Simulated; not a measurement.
## MgO with Sb replacing O: Gradients around a point defect

Defect: Sb replacing O, cell charge -1, 54 atoms; a supercell of MgO (rock salt type, Fm-3m) built from a measured structure from the Crystallography Open Database (COD), with the ions relaxed around the defect (PBE).

Space group Fm-3m (No. 225); a = 12.6510 Å.

| site | Wyckoff | site symmetry | x | y | z |
| --- | --- | --- | --- | --- | --- |
| Mg1 | 32f | .3m | 0.3343 | 0.8343 | 0.8343 |
| Mg2 | 24e | 4m.m | 0.5000 | 0.0000 | 0.8133 |
| Mg6 | 48h | m.m2 | 0.8323 | 0.1677 | 0.0000 |
| Mg27 | 4a | m-3m | 0.0000 | 0.5000 | 0.5000 |
| Sb | 4b | m-3m | 0.5000 | 0.0000 | 0.0000 |
| O29 | 48i | m.m2 | 0.6728 | 0.1728 | 0.0000 |
| O32 | 32f | .3m | 0.8339 | 0.1661 | 0.1661 |
| O42 | 24e | 4m.m | 0.0000 | 0.5000 | 0.3386 |

One atom of each set is listed; the run and its k-mesh use a cell of 54 atoms with edges of 8.95, 8.95, 8.95 Å.

Method: Kohn–Sham DFT, PBE, plane waves and PAW, scalar-relativistic, 420 eV cutoff, Γ-centred 3×3×3 k-points, Fermi–Dirac smearing 0.01 eV, cell charge -1.

V_zz is the principal component of the electric field gradient with the largest magnitude, η = (V_xx − V_yy)/V_zz and C_Q = eQV_zz/h.

Moments used: Q(121Sb) = -543.0 mb; Q(25Mg) = 199.4 mb; Q(17O) = -25.58 mb.

Q: What gradients do the nuclei at and around the defect feel?

A: The run is not spin-polarised.

```json
{"site": "Sb", "atoms alike": "1", "distance (Å)": "0.00", "V_zz (10²¹ V/m²)": "0.00", "η": "–", "C_Q (MHz)": "0"}
{"site": "Mg2", "atoms alike": "6", "distance (Å)": "2.36", "V_zz (10²¹ V/m²)": "-3.62", "η": "0.00", "C_Q (MHz)": "-17.4"}
{"site": "O29", "atoms alike": "12", "distance (Å)": "3.09", "V_zz (10²¹ V/m²)": "-3.78", "η": "0.39", "C_Q (MHz)": "2.34"}
{"site": "Mg1", "atoms alike": "8", "distance (Å)": "3.63", "V_zz (10²¹ V/m²)": "0.29", "η": "0.00", "C_Q (MHz)": "1.37"}
{"site": "O42", "atoms alike": "6", "distance (Å)": "4.28", "V_zz (10²¹ V/m²)": "-0.81", "η": "0.00", "C_Q (MHz)": "0.499"}
{"site": "Mg6", "atoms alike": "12", "distance (Å)": "4.71", "V_zz (10²¹ V/m²)": "-0.54", "η": "0.09", "C_Q (MHz)": "-2.59"}
{"site": "O32", "atoms alike": "8", "distance (Å)": "5.16", "V_zz (10²¹ V/m²)": "0.54", "η": "0.00", "C_Q (MHz)": "-0.332"}
{"site": "Mg27", "atoms alike": "1", "distance (Å)": "6.33", "V_zz (10²¹ V/m²)": "0.00", "η": "–", "C_Q (MHz)": "0"}
```

In the pure host every site is cubic and has no gradient, so all of these come from the defect and its images.

The impurity has 6 Mg at 2.36 Å.

The defect repeats with the cell of 54 atoms, so it feels its images. Mg6, O32 and Mg27 lie about as near to a second image as to the first, so V_zz and η there (zeros too) aren't those beside a lone defect. The relaxation keeps the site symmetry m-3m of the start, so the impurity can't leave its site; a start off the site could end lower. A uniform background compensates the cell's charge. Without spin–orbit coupling (the program notes it for Sb) the gradients can shift by some per cent, and by up to a factor of two, as the program warns. The cell keeps the host's lattice, and with the defect in it the PBE pressure is 15 GPa (in a charged cell this depends on the convention for the mean potential).

The relaxation (5 steps) took 3.4 min of wall time (3.4 min of CPU time) and 1.3 GiB at its peak, on 1 thread of Arm Neoverse V2 (aarch64; 8 cores open to the job, memory cap 3.0 GiB, no GPU), a shared host with a load of 0.3 a core.
